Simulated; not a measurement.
**YbZn under changes of volume**

One of the cells (23.558 Å³/atom); the others are scaled copies at fixed shape and fractional positions:

```xyz
2
Lattice="3.6118 0.0000 0.0000 0.0000 3.6118 0.0000 0.0000 0.0000 3.6118" Properties=species:S:1:pos:R:3 pbc="T T T"
Yb    0.0000    0.0000    0.0000
Zn    1.8059    1.8059    1.8059
```

The cell comes from a database or a generator and needn't be the stable form of this composition.

* Program: an electronic-structure code
* Functional: PBE
* Potentials or basis: built-in PAW
* Cutoff: 420 eV (not typed: the program's choice for these potentials)
* k mesh: 7 × 7 × 7
* Occupations: fermi-dirac, width 0.05 eV
* Spin: collinear spin, ferromagnetic start
* Starting moments: [1.0, 0.0] μB

| volume (Å³/atom) | energy over the lowest point (meV/atom) | pressure (GPa) |
| --- | --- | --- |
| 22.144 | 7.04 | 2.2 |
| 22.615 | 2.11 | 1.2 |
| 23.086 | 0.00 | 0.3 |
| 23.558 | 0.40 | -0.5 |
| 24.029 | 3.11 | -1.3 |
| 24.500 | ? | ? |
| 24.971 | 14.43 | -2.5 |

Problem. What does the run at 24.500 Å³/atom give?

Solution. Energy over the lowest point 7.84 meV/atom; pressure -1.9 GPa.

Worked out: A Birch-Murnaghan fit of order 3 (a polynomial in V^(-2/3)) to the other rows has its minimum at 23.24 Å³/atom with B0 = V·E''(V) = 41 GPa and B' = 4.2. It gives 7.85 meV/atom at 24.500 Å³/atom, against the run's 7.84, and -dE/dV = -1.9 GPa, against -1.9.

Energies are extrapolated to zero smearing.

Caveats: without U or exact exchange the f levels are misplaced, which can shift volumes; the starting moments weren't kept.

Cost: 7 timed runs behind this (PBE single point; inputs of 2 atoms) took 1.9 to 2.6 s of wall time each (median 2.3 s), on 2 threads of Arm Neoverse V2. Launch command: `dft run input.yaml --threads 2 --pin off --max-ram 5120MiB --backend cpu --events-out ev --progress --plain --runs-dir out`. The hosts were shared, and the program was a development build.
